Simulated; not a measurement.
Theory: DFT PBE, scalar-relativistic, plane waves, PAW. Settings: cutoff 420 eV, Γ-centred meshes spaced at most about 0.3 Å⁻¹, and about 0.25 Å⁻¹ or finer for metals (2π included), Gaussian smearing. No spin polarisation.

Each guess is relaxed in cell and atoms at zero pressure, on a coarse mesh first where it starts far from rest and then on a converged one. The steps can't lower the symmetry of the start, but it can rise. Energies are static (0 K, no zero-point motion).

This guess for GeP3 isn't its lowest structure:

```cif
data_structure
_symmetry_space_group_name_H-M 'P3m1'
_symmetry_Int_Tables_number 156
_cell_length_a 3.9462
_cell_length_b 3.9462
_cell_length_c 7.0652
_cell_angle_alpha 90.000
_cell_angle_beta 90.000
_cell_angle_gamma 120.000
_cell_volume 95.28
loop_
_atom_site_label
_atom_site_type_symbol
_atom_site_symmetry_multiplicity
_atom_site_Wyckoff_symbol
_atom_site_fract_x
_atom_site_fract_y
_atom_site_fract_z
_atom_site_occupancy
Ge1 Ge 1 b 0.33333 0.66667 0.05779 1
P1 P 1 a 0.00000 0.00000 0.06023 1
P2 P 1 c 0.66667 0.33333 0.80176 1
P3 P 1 b 0.33333 0.66667 0.80436 1
```

Q: What does it relax into?

A: P3m1 at 23.8 Å³/atom → P3m1 at 19.3 Å³/atom. Conventional cell: a = 3.472 Å, c = 7.406 Å. Around Ge lie 3 P at 2.34 Å; P on its first site has 3 Ge at 2.34 Å; P on its second site has 3 P at 2.34 Å; around P on its third site lie 3 P at 2.34 Å.

```cif
data_structure
_symmetry_space_group_name_H-M 'P3m1'
_symmetry_Int_Tables_number 156
_cell_length_a 3.4716
_cell_length_b 3.4716
_cell_length_c 7.4064
_cell_angle_alpha 90.000
_cell_angle_beta 90.000
_cell_angle_gamma 120.000
_cell_volume 77.30
loop_
_atom_site_label
_atom_site_type_symbol
_atom_site_symmetry_multiplicity
_atom_site_Wyckoff_symbol
_atom_site_fract_x
_atom_site_fract_y
_atom_site_fract_z
_atom_site_occupancy
Ge1 Ge 1 b 0.33333 0.66667 0.10449 1
P1 P 1 a 0.00000 0.00000 0.26870 1
P2 P 1 c 0.66667 0.33333 0.75731 1
P3 P 1 b 0.33333 0.66667 0.59364 1
```

Q: Compare it with the lowest GeP3 structure at this level.

A: It lies 185 meV/atom above the lowest of the 22 forms computed, a structure that the Crystallography Open Database (COD) lists. Space group R-3m (No. 166), trigonal, a = 7.094 Å, c = 10.137 Å. Ge has 3 P at 2.49 Å and 3 P at 2.88 Å; P is surrounded by 2 P at 2.23 Å, 1 Ge at 2.49 Å and 1 Ge at 2.88 Å. That form has 18.4 Å³/atom and no gap on its mesh, nor has the guess's end. Counting P atoms around Ge (those within 1.25 times the shortest such distance or 1.15 times the sum of covalent radii; a plus sign parts nearer from farther groups), the guess's end has Ge 3 and the lowest form has Ge 3+3. The guess's end holds P–P nets (shortest 2.34 Å); the lowest form holds P–P units of three or more atoms (shortest 2.23 Å).

No dispersion correction is applied, so the spacing and binding between layers, chains or molecules are poorly described (P3m1), and this can change margins and order among such cells. In P3m1 an odd number of electrons in the primitive cell allows no gap without spin; a larger cell or a magnetic state could open one. Some types were kept out of the candidates beforehand, so the set may lack a known form.

The relaxation turns two nearly flat honeycomb sheets into buckled ones, one of Ge and P and one of P alone. Three-bonded phosphorus favours a pyramidal geometry, with its lone pair in a directed orbital rather than in a flat π system. The two sheets must share one in-plane lattice, and the P–P bonds of 2.34 Å are long beside the 2.23 Å of the lowest form, which suggests that the phosphorus net is stretched to fit its partner.

Electron counting points to a second cost. Three bonds and a lone pair satisfy P, but leave Ge one electron short, so the Ge–P sheet has a partly filled band. In the R-3m form, the further Ge–P contacts at 2.88 Å probably help to delocalise this deficiency, and the P–P bonds keep a normal length. Both effects fit the 185 meV/atom difference, though the energies don't separate them. The missing gap in R-3m has a different standing: its primitive cell holds an even number of electrons, so band overlap rather than electron parity is responsible, in keeping with the known metallic character of bulk GeP3.
